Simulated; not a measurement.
## How much do the gradients of SnP2O7 depend on the method?

Cell: a computed structure from the Materials Project (it need not be an observed phase).

```cif
data_SnP2O7
_symmetry_space_group_name_H-M 'Pa-3'
_symmetry_Int_Tables_number 205
_cell_length_a 8.3503
_cell_length_b 8.3503
_cell_length_c 8.3503
_cell_angle_alpha 90.000
_cell_angle_beta 90.000
_cell_angle_gamma 90.000
loop_
_atom_site_label
_atom_site_type_symbol
_atom_site_symmetry_multiplicity
_atom_site_Wyckoff_symbol
_atom_site_fract_x
_atom_site_fract_y
_atom_site_fract_z
Sn Sn 4 a 0.0000 0.5000 0.5000
P P 8 c 0.3900 0.1100 0.8900
O13 O 4 b 0.5000 0.0000 0.0000
O17 O 24 d 0.9481 0.2187 0.0940
```

One atom of each set is listed.

First run. Level of theory: DFT, PBE, plane waves and PAW, scalar-relativistic, 420 eV cutoff, Γ-centred 3×3×3 k-points, Fermi–Dirac smearing 0.02 eV.

```
site  V_zz (10²¹ V/m²)     η
  Sn             -1.24  0.00
   P              4.63  0.00
 O13             16.60  0.00
 O17             13.32  0.07
```

Second run. The same atoms and settings, except that the functional is r2SCAN and the cutoff is 500 eV.

(1) What does the second run give?

## Answers

(1) 

```
site   V_zz     η  change of V_zz
  Sn  -1.44  0.00           -0.20
   P   4.91  0.00           +0.28
 O13  16.85  0.00           +0.25
 O17  13.32  0.07            0.00
```

The largest change of V_zz is on P, from 4.63 to 4.91. In per cent, |V_zz| changes by +16 on Sn, +6 on P, 0 to +1 on O (all sites that start above 0.5). Isomer shifts (Sn against SnO₂, from the density at the nucleus and a line fitted to measured compounds for each functional; the lines scatter by about 0.1 mm/s, so smaller changes between functionals mean little): Sn -0.58 → -0.56 mm/s.

Without spin–orbit coupling (the program notes it for Sn) the gradients can shift by some per cent, and by up to a factor of two, as the program warns.
For the second run: At this cell the principal stresses reach 5 GPa in size with r2SCAN, which can matter for small gradients. With these PAW files V_zz is typically within 2 to 3 % of all-electron values, but misses above 10 % occur on Sn.

Timing: of two timed runs behind this (inputs of 40 atoms), the shorter took 68 s of wall time and the longer 1.8 min, on one thread of Arm Neoverse V1. Launch command: `dft run input.yaml --threads 1 --pin off --max-ram 2560MiB --backend cpu --events-out ev --progress --plain --runs-dir out`. The hosts were shared, and the program was a development build.
